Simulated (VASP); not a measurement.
# HfO2 (Fm-3m) in VASP: further runs

One crystal, HfO2, is run at these levels: PBE; tasks: single point.

All numbers are computed with VASP 6.6.1; they aren't measurements. Logs are shortened: lines on timing, memory, paths and dates and some standing lists are left out, and cuts for length are marked.

## Step 1: The crystal as given

The structure is cubic, space group Fm-3m (No. 225). Conventional cell: a = 5.115 Å, b = 5.115 Å, c = 5.115 Å, α = 90.00°, β = 90.00°, γ = 90.00°. Hf (site symmetry m-3m) is surrounded by 8 O at 2.21 Å. Around O (site symmetry -43m) lie 4 Hf at 2.21 Å.

Measurements of this composition are mostly on another form, of space group No. 14.

## Step 2: Single point, PBE

INCAR

```
ADDGRID  = False        
ALGO     = Normal         # electronic algorithm
EDIFF    = 1E-7           # SCF threshold, eV
ENCUT    = 900            # plane-wave cutoff, eV
GGA      = PE             # functional
ISIF     = 2              # what is computed and relaxed
ISMEAR   = 0              # smearing method
LASPH    = True           # aspherical terms in the spheres
LCHARG   = False          # write CHGCAR
LREAL    = False          # projectors in reciprocal space
LWAVE    = False          # write WAVECAR
NELM     = 100            # most SCF steps
PREC     = Accurate       # precision mode
SIGMA    = 0.05           # smearing width, eV
```

KPOINTS

```
k-points
0
Gamma
  9 9 9
```

POSCAR

```
HfO2
1.0
    0.0000000000      2.5575000000      2.5575000000
    2.5575000000      0.0000000000      2.5575000000
    2.5575000000      2.5575000000      0.0000000000
Hf O
1 2
Direct
    0.0000000000      0.0000000000      0.0000000000
    0.7500000000      0.7500000000      0.7500000000
    0.2500000000      0.2500000000      0.2500000000
```

Potentials or basis: VASP PAW PBE potentials, release 64 (Hf_pv, O).

On the command line:

```bash
cat potpaw_PBE.64/Hf_pv/POTCAR potpaw_PBE.64/O/POTCAR > POTCAR
mpirun -np 1 vasp_std > vasp.out
```

OUTCAR:

```text
EDIFF = 1E-7
   ENCUT = 900
   GGA = PE
   ISIF = 2
   ISMEAR = 0
   LASPH = True
   LREAL = False
   NELM = 100
   PREC = Accurate

 Found     35 irreducible k-points:

 Following reciprocal coordinates:
            Coordinates               Weight
  0.000000  0.000000  0.000000      1.000000
  0.111111  0.000000  0.000000      8.000000
  0.222222  0.000000  0.000000      8.000000
  0.333333  0.000000  0.000000      8.000000
  0.444444  0.000000  0.000000      8.000000
  0.111111  0.111111  0.000000      6.000000
   k-points           NKPTS =     35   k-points in BZ     NKDIM =     35   number of bands    NBANDS=     15
   number of dos      NEDOS =    301   number of ions     NIONS =      3
   total plane-waves  NPLWV =  46656
   dimension x,y,z NGX =    36 NGY =   36 NGZ =   36
   dimension x,y,z NGXF=    72 NGYF=   72 NGZF=   72
   ions per type =               1   2
   NGX,Y,Z   is equivalent  to a cutoff of  16.55, 16.55, 16.55 a.u.
   NGXF,Y,Z  is equivalent  to a cutoff of  33.09, 33.09, 33.09 a.u.
 SYSTEM =  unknown system
   PREC   = accura    normal or accurate (medium, high low for compatibility)
   ISTART =      0    job   : 0-new  1-cont  2-samecut
   ICHARG =      2    charge: 1-file 2-atom 10-const
   ISPIN  =      1    spin polarized calculation?
   LNONCOLLINEAR =      F non collinear calculations
   LSORBIT =      F    spin-orbit coupling
   LASPH  =      T    aspherical Exc in radial PAW
   ENCUT  =  900.0 eV  66.15 Ry    8.13 a.u.   8.85  8.85  8.85*2*pi/ulx,y,z
   NELM   =    100;   NELMIN=  2; NELMDL= -5     # of ELM steps
   EDIFF  = 0.1E-06   stopping-criterion for ELM
   LREAL  =      F    real-space projection
   EDIFFG = 0.1E-05   stopping-criterion for IOM
   NSW    =      0    number of steps for IOM
   IBRION =     -1    ionic relax: 0-MD 1-quasi-New 2-CG
   NFREE  =      0    steps in history (QN), initial steepest desc. (CG)
   ISIF   =      2    stress and relaxation
   ISYM   =      2    0-nonsym 1-usesym 2-fastsym
   POTIM  = 0.5000    time-step for ionic-motion
   TEBEG  =    0.0;   TEEND  =   0.0 temperature during run
   PSTRESS=    0.0 pullay stress
   NELECT =      22.0000    total number of electrons
   NUPDOWN=      -1.0000    fix difference up-down
   EMIN   =  10.00;   EMAX   =-10.00  energy-range for DOS
   EFERMI =   0.00;   METHOD = LEGACY
   ISMEAR =     0;   SIGMA  =   0.05  broadening in eV -4-tet -1-fermi 0-gaus
   EFERMI_NEDOS =   21; number of points for ismear=-14 and -15
   IALGO  =     38    algorithm
   IMIX   =      4    mixing-type and parameters
     AMIX     =   0.40;   BMIX     =  1.00
     AMIX_MAG =   1.60;   BMIX_MAG =  1.00
  volume/ion in A,a.u.               =      11.15        75.26
  Fermi-wavevector in a.u.,A,eV,Ry     =   1.423607  2.690227 27.574337  2.026657
  Thomas-Fermi vector in A             =   2.544186
   LORBIT       =      0    0 simple, 1 ext, 2 COOP (PROOUT), +10 PAW based schemes
   GGA     = PE    functional components
   LHFCALC =     F    Hartree Fock is set to
   AEXX    =    0.0000 exact exchange contribution
   IVDW    =     0    specifies the selected vdW correction
   LEPSILON=     F    determine dielectric tensor
   LRPA    =     F    only Hartree local field effects (RPA)
 non-spin polarized calculation
 Gauss-broadening in eV      SIGMA  =   0.05
  energy-cutoff  :      900.00
  volume of cell :       33.46
 maximum number of plane-waves:      2085
   NGX = 17   NGY = 17   NGZ = 17

 number of electron      21.9999999 magnetization

 Free energy of the ion-electron system (eV)
  ---------------------------------------------------
  ext. energy  EPLUGINS =         0.00000000
  ---------------------------------------------------
  free energy    TOTEN  =       -30.24930182 eV

  energy without entropy =      -30.24930182  energy(sigma->0) =      -30.24930182

 E-fermi :   4.2076     XC(G=0): -11.6964

 val. band max:        3.9993764911   @ k =  -0.4444   0.4444   0.0000
 cond. band min:       7.8384409761   @ k =   0.4444   0.4444   0.0000
 fundamental gap:      3.8390644851
 Fermi energy:         4.2075518151

 k-point     1 :       0.0000    0.0000    0.0000
  band No.  band energies     occupation
      1     -25.7589      2.00000
      2     -25.7589      2.00000
      3     -25.7589      2.00000
      4     -14.5137      2.00000
      5     -11.6132      2.00000
      6      -1.1311      2.00000
      7      -1.1311      2.00000
      8      -1.1311      2.00000
      9       3.4550      2.00000
     10       3.4550      2.00000
     11       3.4550      2.00000
     12       7.8682      0.00000
     13       7.8682      0.00000
     14       9.6786      0.00000
     15      14.1410      0.00000

 k-point     2 :       0.1111    0.0000    0.0000
  band No.  band energies     occupation
      1     -25.8061      2.00000
      2     -25.7641      2.00000
      3     -25.7641      2.00000
      4     -14.3583      2.00000
      5     -11.7409      2.00000
      6      -1.0151      2.00000
      7      -1.0151      2.00000
      8      -0.8151      2.00000
      9       3.0850      2.00000
     10       3.2334      2.00000
     11       3.2334      2.00000
     12       8.0912      0.00000
     13       8.0912      0.00000
     14      10.1808      0.00000
     15      13.5997      0.00000

 k-point     3 :       0.2222    0.0000    0.0000
  band No.  band energies     occupation
      1     -25.9223      2.00000
      2     -25.7772      2.00000
      3     -25.7772      2.00000
      4     -13.9666      2.00000
      5     -12.0266      2.00000
      6      -0.7142      2.00000
      7      -0.7142      2.00000
      8      -0.0345      2.00000
      9       2.3046      2.00000
     10       2.7847      2.00000
     11       2.7847      2.00000
     12       8.4803      0.00000
     13       8.4803      0.00000
     14      10.9252      0.00000
     15      12.9449      0.00000

 k-point     4 :       0.3333    0.0000    0.0000
  band No.  band energies     occupation
      1     -26.0489      2.00000
      2     -25.7921      2.00000
      3     -25.7921      2.00000
      4     -13.5490      2.00000
      5     -12.2651      2.00000
      6      -0.3668      2.00000
      7      -0.3668      2.00000
      8       0.8085      2.00000
      9       1.5581      2.00000
     10       2.4210      2.00000
     11       2.4210      2.00000
     12       8.6406      0.00000
     13       8.6406      0.00000
     14      10.7478      0.00000
     15      13.2413      0.00000

 k-point     5 :       0.4444    0.0000    0.0000
  band No.  band energies     occupation
      1     -26.1287      2.00000
      2     -25.8018      2.00000
      3     -25.8018      2.00000
      4     -13.3405      2.00000
      5     -12.3237      2.00000
      6      -0.1483      2.00000
      7      -0.1483      2.00000
      8       1.1053      2.00000
      9       1.3172      2.00000
     10       2.2656      2.00000
     11       2.2656      2.00000
     12       8.5801      0.00000
     13       8.5801      0.00000
     14      10.7439      0.00000
     15      13.1574      0.00000

 k-point     6 :       0.1111    0.1111    0.0000
  band No.  band energies     occupation
      1     -25.8100      2.00000
      2     -25.7717      2.00000
      3     -25.7717      2.00000
      4     -14.3044      2.00000
      5     -11.7836      2.00000
      6      -1.0034      2.00000
      7      -1.0034      2.00000
      8      -0.6415      2.00000
      9       2.4198      2.00000
     10       3.4739      2.00000
     11       3.4739      2.00000
     12       8.0184      0.00000
     13       8.2103      0.00000
     14      10.3554      0.00000
     15      13.6481      0.00000

 [... further k-points ...]

------------------------ aborting loop because EDIFF is reached ----------------------------------------

  FORCE on cell =-STRESS in cart. coord.  units (eV):
  Direction    XX          YY          ZZ          XY          YZ          ZX
  --------------------------------------------------------------------------------------
  -------------------------------------------------------------------------------------
  Total       -1.2277311     -1.2277311     -1.2277311      0.0000000      0.0000000     -0.0000000
  in kB      -58.7945315    -58.7945315    -58.7945315      0.0000000      0.0000000     -0.0000000
  external PRESSURE =     -58.7945315 kB  Pullay stress =       0.0000000 kB

 VOLUME and BASIS-vectors are now :
 -----------------------------------------------------------------------------
  energy-cutoff  :      900.00
  volume of cell :       33.46
      direct lattice vectors                 reciprocal lattice vectors
     0.000000000  2.557500000  2.557500000    -0.195503421  0.195503421  0.195503421
     2.557500000  0.000000000  2.557500000     0.195503421 -0.195503421  0.195503421
     2.557500000  2.557500000  0.000000000     0.195503421  0.195503421 -0.195503421

 POSITION                                       TOTAL-FORCE (eV/Angst)
 -----------------------------------------------------------------------------------
      0.00000      0.00000      0.00000        -0.000000      0.000000      0.000000
      3.83625      3.83625      3.83625        -0.000000     -0.000000     -0.000000
      1.27875      1.27875      1.27875         0.000000      0.000000      0.000000
 -----------------------------------------------------------------------------------
    total drift:                                0.000000      0.000000      0.000000

  FREE ENERGIE OF THE ION-ELECTRON SYSTEM (eV)
  ---------------------------------------------------
  free  energy   TOTEN  =       -30.2493018199 eV

  energy  without entropy=      -30.2493018199  energy(sigma->0) =      -30.24930182
```

Wall time 79 s (1 thread of AMD EPYC 7R43 (Zen 3), shared host); peak memory 0.18 GiB.

These settings aren't checked as converged: the numbers below hold their error.

Results:

```
Free energy            : -30.2493 eV
Pressure               : -5.9 GPa
Band gap on the k mesh : 3.84 eV, indirect (least direct gap 3.95 eV)
```

Caveat: spin-orbit coupling is left out, which moves the levels of the heavy elements; an odd mesh through Γ misses points on the zone boundary, where band edges often lie.

## Step 3: Single point, PBE

INCAR is that of step 2.

KPOINTS is that of step 2.

POSCAR

```
HfO2
1.0
    0.0000000000      2.5575000000      2.5575000000
    2.5575000000      0.0000000000      2.5575000000
    2.5575000000      2.5575000000      0.0000000000
Hf O
1 2
Direct
    0.0043290000      0.0365390000     -0.0536760000
    0.7378460000      0.7681010000      0.7539370000
    0.2618940000      0.2143190000      0.2323620000
```

Potentials or basis: VASP PAW PBE potentials, release 64 (Hf_pv, O).

On the command line:

```bash
cat potpaw_PBE.64/Hf_pv/POTCAR potpaw_PBE.64/O/POTCAR > POTCAR
mpirun -np 1 vasp_std > vasp.out
```

OUTCAR:

```text
EDIFF = 1E-7
   ENCUT = 900
   GGA = PE
   ISIF = 2
   ISMEAR = 0
   LASPH = True
   LREAL = False
   NELM = 100
   PREC = Accurate

 Found    365 irreducible k-points:

 Following reciprocal coordinates:
            Coordinates               Weight
  0.000000  0.000000  0.000000      1.000000
  0.111111  0.000000  0.000000      2.000000
  0.000000  0.111111  0.000000      2.000000
[... 188 lines left out ...]

  FORCE on cell =-STRESS in cart. coord.  units (eV):
  Direction    XX          YY          ZZ          XY          YZ          ZX
  --------------------------------------------------------------------------------------
  -------------------------------------------------------------------------------------
  Total        0.0046508     -0.6425665     -0.5309624      0.4610469      0.6856259     -0.0891779
  in kB        0.2227196    -30.7717201    -25.4271359     22.0789663     32.8337798     -4.2706175
  external PRESSURE =     -18.6587121 kB  Pullay stress =       0.0000000 kB

 VOLUME and BASIS-vectors are now :
 -----------------------------------------------------------------------------
  energy-cutoff  :      900.00
  volume of cell :       33.46
      direct lattice vectors                 reciprocal lattice vectors
     0.000000000  2.557500000  2.557500000    -0.195503421  0.195503421  0.195503421
     2.557500000  0.000000000  2.557500000     0.195503421 -0.195503421  0.195503421
     2.557500000  2.557500000  0.000000000     0.195503421  0.195503421 -0.195503421

 POSITION                                       TOTAL-FORCE (eV/Angst)
 -----------------------------------------------------------------------------------
      2.51367      2.43130      0.10452         0.162055      0.111931     -0.265131
      3.89261      3.81524      3.85146        -1.634734     -0.106283     -0.539728
      1.14239      1.26406      1.21791         1.472679     -0.005648      0.804859
 -----------------------------------------------------------------------------------
    total drift:                               -0.000002     -0.000028     -0.000047

  FREE ENERGIE OF THE ION-ELECTRON SYSTEM (eV)
  ---------------------------------------------------
  free  energy   TOTEN  =       -30.0394962839 eV

  energy  without entropy=      -30.0394962839  energy(sigma->0) =      -30.03949628
```

stdout:

```text
POSCAR found type information on POSCAR HfO
 POSCAR found :  2 types and       3 ions
 scaLAPACK will be used
 LDA part: xc-table for (Slater+PW92), standard interpolation
 POSCAR, INCAR and KPOINTS ok, starting setup
 FFT: planning ... GRIDC
 FFT: planning ... GRID_SOFT
 FFT: planning ... GRID
 WAVECAR not read
 entering main loop
```

Wall time 11 min (1 thread of AMD EPYC 7R43 (Zen 3), shared host); peak memory 0.49 GiB.

These settings aren't checked as converged: the numbers below hold their error.

What came out:

* Free energy: -30.0395 eV
* Pressure: -1.9 GPa
* Largest force: 1.725 eV/Å
* Band gap on the k mesh: 3.70 eV, indirect (least direct gap 3.75 eV)

Caveat: spin-orbit coupling is left out, which moves the levels of the heavy elements; an odd mesh through Γ misses points on the zone boundary, where band edges often lie.
